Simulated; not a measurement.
ZrO₂ (P2_1/c): gap against strain (isotropic on every length)

A 12-atom cell of ZrO₂ (P2_1/c) from a materials database, relaxed with r2SCAN, then strained (isotropic on every length; changes of length per length, axes as in the cell below) with the atoms relaxed again within the symmetry that is left. The symmetry is P2_1/c (No. 14, monoclinic); a = 5.154 Å, b = 5.226 Å, c = 5.331 Å, β = 99.4° in the conventional setting, 11.80 Å³ an atom. Around Zr lie 7 O at 2.05–2.27 Å; around O lie 3 Zr at 2.05–2.16 Å; around O lie 4 Zr at 2.15–2.27 Å. The values are computed, spin-unpolarised, and not measurements.

```
Zr O
1.0
     5.15391    0.00000    0.00128
     0.00000    5.22593    0.00000
    -0.87255    0.00000    5.25890
Zr O
4 8
Direct
  0.72387 0.95788 0.79028
  0.72387 0.54212 0.29028
  0.27613 0.45788 0.70972
  0.27613 0.04212 0.20972
  0.06891 0.16702 0.84457
  0.06891 0.33298 0.34457
  0.55036 0.25729 0.02213
  0.44964 0.75729 0.47787
  0.55036 0.24271 0.52213
  0.44964 0.74271 0.97787
  0.93109 0.66702 0.65543
  0.93109 0.83298 0.15543
```

Gaps are the least over each mesh (PBE 6×6×6, r2SCAN 6×6×6, HSE06 4×4×4 when unstrained) and the special points, which keep their unstrained names; stress is the change from the unstrained cell, compression positive.

| strain (%) | gap, PBE (eV) | gap, r2SCAN (eV) | gap, HSE06 (eV) | edges, HSE06 | mean stress, r2SCAN (GPa) | energy rise, r2SCAN (meV/atom) |
| --- | --- | --- | --- | --- | --- | --- |
| -3.0 | 4.059 | 4.565 | 5.657 | (0.161, 0, -0.177) → (0.417, 0, 0.271) | +19.39 | 59.8 |
| -2.0 | 3.874 | 4.377 | 5.447 | (-1/8, 0, 0.104) → (0.458, 0, 0.109) | +12.44 | 26.5 |
| -1.0 | 3.717 | 4.215 | 5.269 | Γ → Y₂ | +6.12 | 6.7 |
| 0.0 | 3.663 | 4.155 | 5.208 | Γ → Y₂ | 0.00 | 0.0 |
| +1.0 | 3.666 | 4.155 | 5.208 | Γ → Y₂ | -5.80 | 6.6 |
| +2.0 | 3.696 | 4.179 | 5.238 | Γ → (0.458, 0, 1/8) | -10.67 | 25.6 |
| +3.0 | 3.824 | 4.311 | 5.373 | Γ → (0.458, 0, 1/8) | -13.83 | 54.5 |

Between zero and the nearest strains the slope of the HSE06 gap against strain is -0.062 eV per percent for negative and +0.001 for positive strain.

Where an edge lies off the special points, it is a point of the mesh or the k point where a search put PBE's edge or least direct gap, reused for the other functionals, whose own edges may lie a little apart.

Coordinates of k points refer to the reciprocal vectors of the primitive cell of the runs.

The meshes of the hybrids are coarse, so their gaps aren't converged to the digits shown.

Wall-clock times with 12 atoms in the input: PBE single point (7 runs), 3.4 to 14 s each; r2SCAN single point (7 runs), 4.1 to 7.9 s each; HSE06 single point (7 runs), 80 to 96 s each. They ran on one NVIDIA H100 GPU, with 2 threads of AMD EPYC 7R13 (Zen 3). The times give a sense of scale, and aren't a controlled comparison. The hosts were shared, so the times are rough. The program was a development build.
